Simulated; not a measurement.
# Al3Cu (P4/mmm), comparing deformations

The calculation used an electronic-structure code, DFT PBEsol, scalar-relativistic, plane waves, PAW. Settings: plane waves to 420 eV, k-mesh 18×18×6 (Γ-centred), Gaussian smearing 0.15 eV. No spin polarisation. Energies are free energies at this smearing, counted from the undisturbed cell; pressure is positive in compression.

Zero of the scan (relaxed at this level; it needn't be the usual structure):

```
CELL_PARAMETERS angstrom
2.77968 0.00000 0.00000
0.00000 2.77968 0.00000
0.00000 0.00000 7.60296
ATOMIC_POSITIONS crystal
Al 0.00000 0.00000 0.50000
Al 0.50000 0.50000 0.22069
Al 0.50000 0.50000 0.77931
Cu 0.00000 0.00000 0.00000
```

The cell is strained by ε times a Voigt pattern (xx, yy, zz, yz, xz, xy; engineering shear) with fractional coordinates fixed. τ = (1/V0) dE/dε comes from the stress tensor. Of each scan, only the three points used here are listed.

```csv
pattern,ε,τ (GPa)
"(0, 0, 0, 0, 1, 0)",-0.0075,-0.39
"(0, 0, 0, 0, 1, 0)",0.0000,0.00
"(0, 0, 0, 0, 1, 0)",0.0075,0.39
"(1, -1, 0, 0, 0, 0)",-0.0075,-2.32
"(1, -1, 0, 0, 0, 0)",0.0000,0.00
"(1, -1, 0, 0, 0, 0)",0.0075,2.32
```

Task: Which constants do the scans give, and which deformation costs least for the same size of strain tensor?

Result: The slope dτ/dε at zero (parabola through three points) is pᵀCp: (0, 0, 0, 0, 1, 0) gives C55 = 52 GPa; (1, -1, 0, 0, 0, 0) gives C11 + C22 − 2 C12 = 309 GPa. The size of the strain tensor, ε:ε, is ε² times 0.5, 2.0. Per unit of it the stiffnesses are 105, 155 GPa, so (0, 0, 0, 0, 1, 0) is the softest of these: at ε:ε = (1 %)² the quadratic term costs 0.48 meV/atom against 0.71 for the stiffest. These are clamped-ion values.

Forces appear on the atoms along this scan, and letting them relax would lower the energy and soften the response. In a metal these slopes depend on the k mesh and the smearing.

Time and hardware: 17 of the runs behind this (PBEsol single point; inputs of 4 atoms) took 36 to 90 s of wall time each (median 57 s), on 1 to 2 threads of AMD EPYC (Zen 3) or Arm Neoverse N1. Launch command of the longest: `dft run input.yaml --threads 1 --pin off --max-ram 2560MiB --backend cpu --events-out ev --progress --plain --runs-dir out`. The hosts were shared with other jobs. The program was a development build.
